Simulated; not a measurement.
# One input on several machines: PBE, a 3×2×2 supercell of ThMg2 (Fd-3m), atoms displaced at random by about 0.04 Å along each cell vector

The runs below are of the program on an Arm Neoverse N1 node (56 of its 64 cores, memory capped at 64 GiB); a node with eight NVIDIA H100 80GB cards and 96 AMD EPYC 7R13 cores, one at a time and with no other job on the machine; times are wall-clock times from launch to exit. Times and memory are rounded to two significant figures, and ratios are formed from the unrounded values. A row is a single run, so small differences between rows aren't established. Precision is the program's default, which can work at lower precision in parts of a run. Card memory is the largest of readings taken every 0.4 s, so short peaks can be missed, and it isn't given for runs under about 3 s. It shows what a run took, which needn't be the least that it can run in: the program holds more work at once where threads and free memory allow.

Commands are shown without the flags for output files and display.

```
atoms                                                              : 72
valence electrons                                                  : 768
cell volume                                                        : 1888 Å³
cutoff (chosen by the program)                                     : 420 eV
k mesh                                                             : 2×2×2
k points solved                                                    : 8
symmetry operations used (translations within a supercell counted) : 1
plane waves at Γ                                                   : 36959
dense FFT grid                                                     : 125×90×90
bands at the start                                                 : 456
spin                                                               : none
first density                                                      : atoms corrected by the program's trained network
```

Input:

```yaml
crystal:
  lattice:
    - [0.000000, 12.855000, 12.855000]
    - [8.570000, 0.000000, 8.570000]
    - [8.570000, 8.570000, 0.000000]
  atoms:
    - { symbol: Mg, position: [0.041156, 0.060781, 0.062244] }
    - { symbol: Mg, position: [0.205907, 0.061531, 0.057738] }
    - { symbol: Mg, position: [0.043429, 0.062100, 0.312452] }
    # ... 68 more atoms, left out here ...
    - { symbol: Th, position: [0.921948, 0.875179, 0.878004] }
kpoints:
  mp_grid: { grid: [2, 2, 2] }
hamiltonian:
  xc: pbe
scf:
  occupations: { method: cold, width: 0.15 }
output: { forces: true }
```

| machine share | command | wall time | SCF clock | outside it | CPU time | SCF iterations | threads | the cards share | host memory (GiB) | fullest card (GiB) |
| --- | --- | --- | --- | --- | --- | --- | --- | --- | --- | --- |
| 1 × H100 | dft run input.yaml --backend cuda --devices 1 | 3.8 s | 1.8 s | 2.0 s | 20 s | 7 | 48 |  | 1.9 | 36 |
| 8 × H100 | dft run input.yaml --backend cuda --devices 8 | 7.9 s | 0.96 s | 7.0 s | 22 s | 7 | 8×8 | k points | 4.9 | 6.1 |

The SCF clock is the program's own. It runs from the start of the first SCF loop to the final result and holds forces, stress, later SCFs and response steps. Outside it lie start-up, exit and the set-up ahead of the first loop, which depends on the cell and the method.

Threads written as a×b are a pools of b host workers, as the log lists them; the log's own count of threads can differ.

Among these rows the slowest by wall time (8 × H100) takes 2.1 times as long as the fastest (1 × H100). Up to 88 % of a wall time lies outside the SCF clock (8 × H100), so the wall times show the speed at the clocked work only in part. On the SCF clock alone the slowest (1 × H100) takes 1.9 times as long as the fastest (8 × H100). The fastest takes under 2 s, so this ratio is rough.

Q: How long does the same input take on 56 threads, Neoverse N1 (taskset -c 8-63 dft run input.yaml --backend cpu --max-ram 64GiB)?

A: 28 s, in 7 SCF iterations, 3.5 times the time on 8 × H100; peak host memory 27 GiB. Of the wall time 27 s is on the SCF clock and 0.93 s outside. On the SCF clock alone it is 27 s against 0.96 s.
